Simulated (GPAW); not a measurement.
# Zr (Im-3m) in GPAW: equation of state with r2SCAN

Aim: the equation of state of Zr with r2SCAN.

Program: GPAW 26.7.0. These are calculated values, not measurements. Logs are shortened: lines on timing, memory, paths and dates and some standing lists are left out, and cuts for length are marked. The log counts tension as positive stress, the text compression.

## (1) The structure

It takes space group Im-3m (No. 229, cubic). Conventional cell: a = 3.620 Å, b = 3.620 Å, c = 3.620 Å, α = 90.00°, β = 90.00°, γ = 90.00°. Zr (site symmetry m-3m) has 8 Zr at 3.14 Å as nearest neighbours.

This isn't the form of Zr at room conditions, which is hcp.

## (2) Equation of state, r2SCAN

File run.py:

```python
import spglib
from ase import Atoms
from ase.eos import EquationOfState
from ase.io import Trajectory, read
from ase.units import GPa
from gpaw import GPAW, PW

atoms = read('Zr.cif')
cell, positions, numbers = spglib.find_primitive(
    (atoms.cell[:], atoms.get_scaled_positions(), atoms.numbers), symprec=1e-4)
atoms = Atoms(numbers, cell=cell, scaled_positions=positions, pbc=True)

traj = Trajectory('eos.traj', 'w')
volumes, energies = [], []
for x in [0.94, 0.96, 0.98, 1.0, 1.02, 1.04, 1.06]:
    a = atoms.copy()
    a.set_cell(atoms.cell * x**(1 / 3), scale_atoms=True)
    calc = GPAW(mode=PW(600),
                xc='MGGA_X_R2SCAN+MGGA_C_R2SCAN',
                kpts={'size': (10, 10, 10), 'gamma': True},
                occupations={'name': 'fermi-dirac', 'width': 0.05},
                nbands=14,
                convergence={'density': 1e-05, 'energy': 1e-05},
                maxiter=150,
                txt=f'eos-{x:.2f}.txt')
    a.calc = calc
    energies.append(a.get_potential_energy(force_consistent=True))
    volumes.append(a.get_volume())
    p = -a.get_stress()[:3].mean() / GPa
    calc.write(f'eos-{x:.2f}.gpw')
    traj.write(a)
    print(f'{x:.2f} {volumes[-1]:10.4f} A^3 {energies[-1]:14.6f} eV {p:9.3f} GPa', flush=True)

v0, e0, B = EquationOfState(volumes, energies, eos='birchmurnaghan').fit()
print(f'V0 = {v0:.4f} A^3, E0 = {e0:.6f} eV, B0 = {B / GPa:.2f} GPa')
```

File Zr.cif:

```cif
data_Zr
_cell_length_a 3.62000000
_cell_length_b 3.62000000
_cell_length_c 3.62000000
_cell_angle_alpha 90.00000000
_cell_angle_beta 90.00000000
_cell_angle_gamma 90.00000000
_space_group_name_H-M_alt 'Im-3m'
_space_group_name_Hall '-I 4 2 3'
_space_group_IT_number 229
loop_
_space_group_symop_operation_xyz
'x,y,z'
'-x,-y,-z'
'-y,x,z'
'y,-x,-z'
'-x,-y,z'
'x,y,-z'
'y,-x,z'
'-y,x,-z'
'x,-y,-z'
'-x,y,z'
'-y,-x,-z'
'y,x,z'
'-x,y,-z'
'x,-y,z'
'y,x,-z'
'-y,-x,z'
'z,x,y'
'-z,-x,-y'
'z,-y,x'
'-z,y,-x'
'z,-x,-y'
'-z,x,y'
'z,y,-x'
'-z,-y,x'
'-z,x,-y'
'z,-x,y'
'-z,-y,-x'
'z,y,x'
'-z,-x,y'
'z,x,-y'
'-z,y,x'
'z,-y,-x'
'y,z,x'
'-y,-z,-x'
'x,z,-y'
'-x,-z,y'
'-y,z,-x'
'y,-z,x'
'-x,z,y'
'x,-z,-y'
'-y,-z,x'
'y,z,-x'
'-x,-z,-y'
'x,z,y'
'y,-z,-x'
'-y,z,x'
'x,-z,y'
'-x,z,-y'
'x+1/2,y+1/2,z+1/2'
'-x+1/2,-y+1/2,-z+1/2'
'-y+1/2,x+1/2,z+1/2'
'y+1/2,-x+1/2,-z+1/2'
'-x+1/2,-y+1/2,z+1/2'
'x+1/2,y+1/2,-z+1/2'
'y+1/2,-x+1/2,z+1/2'
'-y+1/2,x+1/2,-z+1/2'
'x+1/2,-y+1/2,-z+1/2'
'-x+1/2,y+1/2,z+1/2'
'-y+1/2,-x+1/2,-z+1/2'
'y+1/2,x+1/2,z+1/2'
'-x+1/2,y+1/2,-z+1/2'
'x+1/2,-y+1/2,z+1/2'
'y+1/2,x+1/2,-z+1/2'
'-y+1/2,-x+1/2,z+1/2'
'z+1/2,x+1/2,y+1/2'
'-z+1/2,-x+1/2,-y+1/2'
'z+1/2,-y+1/2,x+1/2'
'-z+1/2,y+1/2,-x+1/2'
'z+1/2,-x+1/2,-y+1/2'
'-z+1/2,x+1/2,y+1/2'
'z+1/2,y+1/2,-x+1/2'
'-z+1/2,-y+1/2,x+1/2'
'-z+1/2,x+1/2,-y+1/2'
'z+1/2,-x+1/2,y+1/2'
'-z+1/2,-y+1/2,-x+1/2'
'z+1/2,y+1/2,x+1/2'
'-z+1/2,-x+1/2,y+1/2'
'z+1/2,x+1/2,-y+1/2'
'-z+1/2,y+1/2,x+1/2'
'z+1/2,-y+1/2,-x+1/2'
'y+1/2,z+1/2,x+1/2'
'-y+1/2,-z+1/2,-x+1/2'
'x+1/2,z+1/2,-y+1/2'
'-x+1/2,-z+1/2,y+1/2'
'-y+1/2,z+1/2,-x+1/2'
'y+1/2,-z+1/2,x+1/2'
'-x+1/2,z+1/2,y+1/2'
'x+1/2,-z+1/2,-y+1/2'
'-y+1/2,-z+1/2,x+1/2'
'y+1/2,z+1/2,-x+1/2'
'-x+1/2,-z+1/2,-y+1/2'
'x+1/2,z+1/2,y+1/2'
'y+1/2,-z+1/2,-x+1/2'
'-y+1/2,z+1/2,x+1/2'
'x+1/2,-z+1/2,y+1/2'
'-x+1/2,z+1/2,-y+1/2'
loop_
_atom_site_label
_atom_site_type_symbol
_atom_site_symmetry_multiplicity
_atom_site_Wyckoff_symbol
_atom_site_fract_x
_atom_site_fract_y
_atom_site_fract_z
_atom_site_occupancy
Zr1 Zr 2 a 0.0000000000 0.0000000000 0.0000000000 1
```

Potentials or basis: GPAW PAW data sets (gpaw-data 1.2.1), pw.

Launch:

```console
$ OMP_NUM_THREADS=1 python run.py
```

Standard output:

```text
__  _  _
 | _ |_)|_||  |
 |__||  | ||/\| - 26.7.0

Input parameters:
  mode=PW(ecut=600.0),
  convergence={'density': 1e-05, 'energy': 1e-05},
  kpts=MonkhorstPack(size=(10, 10, 10), gamma=True),
  maxiter=150,
  nbands=14,
  occupations=Occupations(name='fermi-dirac', width=0.05),
  xc=XC(name='MGGA_X_R2SCAN+MGGA_C_R2SCAN')

Diagonalizing LCAO Hamiltonian
Converting LCAO to pw mode

       Zr

Atoms  # Å, Bohr magnetons
|   | symbol |        x |        y |        z |    initial magnetic moments |
|---|--------|----------|----------|----------|-----------------------------|
| 0 |     Zr | 0.000000 | 0.000000 | 0.000000 | ( 0.0000,  0.0000,  0.0000) |

Unit cell  # Å
| periodic |         x |         y |         z |  lengths |     angles |
|----------|-----------|-----------|-----------|----------|------------|
|      yes | -1.773051 |  1.773051 |  1.773051 | 3.071014 | 109.471221 |
|      yes |  1.773051 | -1.773051 |  1.773051 | 3.071014 | 109.471221 |
|      yes |  1.773051 |  1.773051 | -1.773051 | 3.071014 | 109.471221 |

Number of symmetries: 48
Symmetry operations  # r_c * U_cc + t_c -> r_c
|    | kind |            matrix            |
|----|------|------------------------------|
|  0 |  σ   |  1, 1, 1,  0, 0,-1,  0,-1, 0 |
|  1 |  C4  |  1, 1, 1,  0, 0,-1, -1, 0, 0 |
|  2 |  C2  |  1, 1, 1,  0,-1, 0,  0, 0,-1 |
|  3 |  S6  |  1, 1, 1,  0,-1, 0, -1, 0, 0 |
|  4 |  S6  |  1, 1, 1, -1, 0, 0,  0, 0,-1 |
|  5 |  C4  |  1, 1, 1, -1, 0, 0,  0,-1, 0 |
|  6 |  E   |  1, 0, 0,  0, 1, 0,  0, 0, 1 |
|  7 |  σ   |  1, 0, 0,  0, 1, 0, -1,-1,-1 |
|  8 |  σ   |  1, 0, 0,  0, 0, 1,  0, 1, 0 |
|  9 |  C3  |  1, 0, 0,  0, 0, 1, -1,-1,-1 |
| 10 |  C3  |  1, 0, 0, -1,-1,-1,  0, 1, 0 |
| 11 |  σ   |  1, 0, 0, -1,-1,-1,  0, 0, 1 |
| 12 |  σ   |  0, 1, 0,  1, 0, 0,  0, 0, 1 |
| 13 |  C2  |  0, 1, 0,  1, 0, 0, -1,-1,-1 |
| 14 |  C3  |  0, 1, 0,  0, 0, 1,  1, 0, 0 |
| 15 |  S4  |  0, 1, 0,  0, 0, 1, -1,-1,-1 |
| 16 |  S4  |  0, 1, 0, -1,-1,-1,  1, 0, 0 |
| 17 |  C3  |  0, 1, 0, -1,-1,-1,  0, 0, 1 |
| 18 |  C3  |  0, 0, 1,  1, 0, 0,  0, 1, 0 |
| 19 |  S4  |  0, 0, 1,  1, 0, 0, -1,-1,-1 |
| 20 |  σ   |  0, 0, 1,  0, 1, 0,  1, 0, 0 |
| 21 |  C3  |  0, 0, 1,  0, 1, 0, -1,-1,-1 |
| 22 |  C2  |  0, 0, 1, -1,-1,-1,  1, 0, 0 |
| 23 |  S4  |  0, 0, 1, -1,-1,-1,  0, 1, 0 |
| 24 |  C4  |  0, 0,-1,  1, 1, 1,  0,-1, 0 |
| 25 |  σ   |  0, 0,-1,  1, 1, 1, -1, 0, 0 |
| 26 |  S6  |  0, 0,-1,  0,-1, 0,  1, 1, 1 |
| 27 |  C2  |  0, 0,-1,  0,-1, 0, -1, 0, 0 |
| 28 |  C4  |  0, 0,-1, -1, 0, 0,  1, 1, 1 |
| 29 |  S6  |  0, 0,-1, -1, 0, 0,  0,-1, 0 |
| 30 |  S6  |  0,-1, 0,  1, 1, 1,  0, 0,-1 |
| 31 |  C4  |  0,-1, 0,  1, 1, 1, -1, 0, 0 |
| 32 |  C4  |  0,-1, 0,  0, 0,-1,  1, 1, 1 |
| 33 |  S6  |  0,-1, 0,  0, 0,-1, -1, 0, 0 |
| 34 |  σ   |  0,-1, 0, -1, 0, 0,  1, 1, 1 |
| 35 |  C2  |  0,-1, 0, -1, 0, 0,  0, 0,-1 |
| 36 |  C2  | -1, 0, 0,  1, 1, 1,  0, 0,-1 |
| 37 |  S6  | -1, 0, 0,  1, 1, 1,  0,-1, 0 |
| 38 |  S6  | -1, 0, 0,  0, 0,-1,  1, 1, 1 |
| 39 |  C2  | -1, 0, 0,  0, 0,-1,  0,-1, 0 |
| 40 |  C2  | -1, 0, 0,  0,-1, 0,  1, 1, 1 |
| 41 |  i   | -1, 0, 0,  0,-1, 0,  0, 0,-1 |
| 42 |  S4  | -1,-1,-1,  1, 0, 0,  0, 1, 0 |
| 43 |  C3  | -1,-1,-1,  1, 0, 0,  0, 0, 1 |
| 44 |  C3  | -1,-1,-1,  0, 1, 0,  1, 0, 0 |
| 45 |  σ   | -1,-1,-1,  0, 1, 0,  0, 0, 1 |
| 46 |  S4  | -1,-1,-1,  0, 0, 1,  1, 0, 0 |
| 47 |  C2  | -1,-1,-1,  0, 0, 1,  0, 1, 0 |

BZ-sampling:
  Number of BZ points: 1000
  Number of IBZ points: 47

  Monkhorst-Pack size: [10, 10, 10]
  Monkhorst-Pack shift: [0.05, 0.05, 0.05]

K-points  # in reciprocal-cell coordinates
|     |                                coordinates |     weight |
|-----|--------------------------------------------|------------|
|   0 | (  0.00000000,   0.00000000,   0.00000000) | 0.00100000 |
|   1 | (  0.10000000,   0.00000000,   0.00000000) | 0.01200000 |
|   2 | (  0.10000000,   0.10000000,  -0.10000000) | 0.00600000 |
|   3 | (  0.20000000,   0.00000000,  -0.10000000) | 0.02400000 |
|   4 | (  0.20000000,   0.00000000,   0.00000000) | 0.01200000 |
|   5 | (  0.20000000,   0.10000000,  -0.10000000) | 0.02400000 |
|   6 | (  0.20000000,   0.20000000,  -0.20000000) | 0.00600000 |
|   7 | (  0.30000000,  -0.10000000,  -0.10000000) | 0.00800000 |
|   8 | (  0.30000000,   0.00000000,  -0.10000000) | 0.04800000 |
|   9 | (  0.30000000,   0.00000000,   0.00000000) | 0.01200000 |
| ... |                                            |            |
|  46 | (  0.50000000,   0.50000000,   0.50000000) | 0.00100000 |

Plane wave coefficients: 767
Cutoff: 600.0 eV

Spin-components: 1 (collinear spins)
Bands:           14
Projectors:      6
Spin-degeneracy: 2
Datatype:        complex128

Parallelization:
  kpt:    1
  domain: 1
  band:   1

Density:
  Valence electrons: 12.0
  Components: 1
  Grid points: [18 18 18]
  Charge: 0.0  # |e|

Potential:
  Grid points: [18 18 18]

species:
  Zr:
    name:    Zirconium
    Z:       40.0
    valence: 12
    core:    28
    charge:  0.0  # [|e|]
    compensation charges:
      type: gauss
      rc: 0.40  # [Å]
      lmax: 2
    cutoffs:
      filter: 2.39  # [Å]
      core: 1.59  # [Å]
    projectors
    | kind |    occ | energy [eV] | rcut [Å] |
    |------|--------|-------------|----------|
    |   4s |  2.000 |     -54.478 |    1.323 |
    |   5s |  2.000 |      -4.438 |    1.323 |
    |   4p |  6.000 |     -32.467 |    1.334 |
    |   5p |  0.000 |      -1.470 |    1.334 |
    |   4d |  2.000 |      -3.600 |    1.244 |
    |    d |        |      23.611 |    1.244 |

    Using partial waves for Zr as LCAO basis

Reference energy: -97893.571235  # eV

eigensolver:
  PPCG
  Converge bands: occupied
  niter=2

density mixing:
  MSR1-Mixer
  Pratt-step length: 0.05
  Maximum mixing coefficient: 0.75
  Old densities: 10
  SVD Regularization: 0.005
  Good broyden scale: 1.0
  Trust region scale: 1.0
  Backstep threshold: 4.0
  History deletion threshold: 6.0
  Fourier metric: weight=20.0, sigma=0.015

occupation numbers:
  Fermi-Dirac:
    width: 0.0500  # eV

poisson solver:
  ecut: 4800.0  # eV

xc functional:
  name: MGGA_X_R2SCAN+MGGA_C_R2SCAN with 2 nearest neighbor stencil

convergence criteria:
- Maximum integral of absolute [dens]ity change: 1e-05 electrons / valence electron
- Maximum [total energy] change in last 3 cyles: 1e-05 eV / valence electron
- Maximum integral of absolute [eigenst]ate change: 4e-08 eV^2 / valence electron
maximum number of iterations: 150

SCF iterations
|iter     | |      energy | eigst |  dens |
|---------|-|-------------|-------|-------|
|iter:   1| |  -22.126457 | +0.19 |       |
|iter:   2| |  -18.624896 | -1.37 | -1.42 |
|iter:   3| |  -18.537758 | -1.49 | -1.40 |
|iter:   4| |  -18.540452 | -2.65 | -2.10 |
|iter:   5| |  -18.542829 | -3.41 | -2.18 |
|iter:   6| |  -18.542827 | -4.92 | -2.90 |
|iter:   7| |  -18.542838c| -5.51 | -3.47 |
|iter:   8| |  -18.542838c| -6.91 | -3.99 |
|iter:   9| |  -18.542838c| -7.53c| -4.99 |
|iter:  10| |  -18.542838c| -8.22c| -5.59c|

Converged in 10 steps
Energy contributions relative to reference atoms: (reference = -97893.571235)

Energy contributions:
  Kinetic:          -1.030116
  Coulomb:           0.859923
  Zero:              0.374686
  External:          0.000000
  Xc:              -18.739617
  Entropy:          -0.015428
  Spinorbit:         0.000000
  ----------------------------
  Free energy:     -18.550552
  Extrapolated:    -18.542838

dipole moment: (-6.479057, -6.479057, -6.479057)  # |e|*Ang

Fermi level: 9.706
Eigenvalues  # (at kpt = [0.000, 0.000, 0.000])
| band index |      eig [eV] | occ [0-2] |
|------------|---------------|-----------|
|          0 |       -40.432 |     2.000 |
|          1 |       -17.184 |     2.000 |
|          2 |       -17.184 |     2.000 |
|          3 |       -17.184 |     2.000 |
|          4 |         3.888 |     2.000 |
|          5 |        10.976 |     0.000 |
|          6 |        10.976 |     0.000 |
|          7 |        10.976 |     0.000 |
|          8 |        13.611 |     0.000 |
|          9 |        13.611 |     0.000 |
|         10 |        22.872 |     0.000 |
|         11 |        22.872 |     0.000 |
|         12 |        22.872 |     0.000 |
|         13 |        32.599 |     0.000 |

No gap
No difference between direct/indirect transitions

Stress tensor  # eV/Ang^3
|         x |         y |         z |
|-----------|-----------|-----------|
| -0.013002 | -0.000000 | -0.000000 |
| -0.000000 | -0.013002 |  0.000000 |
| -0.000000 |  0.000000 | -0.013002 |

# Writing to eos-0.94.gpw (mode='')
```

It took 4.1 min on 1 thread of Arm Neoverse V1, shared host; peak memory 0.75 GiB.

Results:

```
Equilibrium volume : 22.91 Å³/atom (rough: see the caveat)
Bulk modulus       : 83 GPa (rough)
```

Energy against volume, from the lowest point:
| volume (Å³/atom) | energy (meV/atom) |
| --- | --- |
| 22.296 | 4.06 |
| 22.770 | 0.00 |
| 23.245 | 1.00 |
| 23.719 | 6.81 |
| 24.193 | 17.16 |
| 24.668 | 31.78 |
| 25.142 | 49.97 |

Caveat: the fit is doubtful: noisy points or a state that changes with volume; the PAW data sets were made with another functional, which shifts forces and pressure a little.
